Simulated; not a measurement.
Rb₂S

Level of theory: DFT, PBEsol, scalar-relativistic, no spin polarisation; plane waves to 420 eV with PAW datasets, 8×8×8 k-mesh, Gaussian smearing of 0.05 eV. The datasets are the program's generated set soft_2.

```xyz
3
Lattice="0.0000 3.8377 3.8377 3.8377 0.0000 3.8377 3.8377 3.8377 0.0000" Properties=species:S:1:pos:R:3 pbc="T T T"
Rb    1.9189    1.9189    1.9189
Rb    5.7566    5.7566    5.7566
S     0.0000    0.0000    0.0000
```

The chain of runs began from a cell as deposited in COD, expanded in volume.

The cell has space group Fm-3m (read at 0.01 Å). In it the stress is -0.01, -0.01, -0.01, 0.00, 0.00, 0.00 GPa and the largest force component 0.000 eV/Å. Each change below starts from this cell, without further relaxation. Stress is in GPa, positive in compression, in the order xx, yy, zz, yz, xz, xy; energies are counted from the cell above.

What happens when atom 3 (S) is moved by 0.20 Å along y?

The energy changes by 41.9 meV per cell, and the force on it along the shift is -0.419 eV/Å (−F/u = 2.09 eV/Å²). Stress: 0.26, 0.07, 0.26, 0.00, 0.00, 0.00. The gap on the mesh goes from 2.00 eV to 1.98 eV.
```
atom  Fx (eV/Å)      Fy     Fz
 Rb1      0.000   0.209  0.000
 Rb2      0.000   0.209  0.000
  S3      0.000  -0.419  0.000
```
In a harmonic crystal the energy would rise by −½F·u = ½ × 2.09 × 0.20² eV = 41.9 meV, which matches.

A single strain component, atoms carried along, gave the stress -0.30, -0.30, -0.92, 0.00, 0.00, 0.00. Which component, and about how large?

An engineering strain of 3 % in zz; the energy changes by 10.0 meV per cell.

Kohn–Sham gaps of semilocal functionals lie under measured ones, often by a third or more.

Cost: 3 timed runs behind this (PBEsol single point; inputs of 3 atoms) took 2.9 to 5.1 s of wall time each, on 4 threads (processor not recorded). The program was a development build.
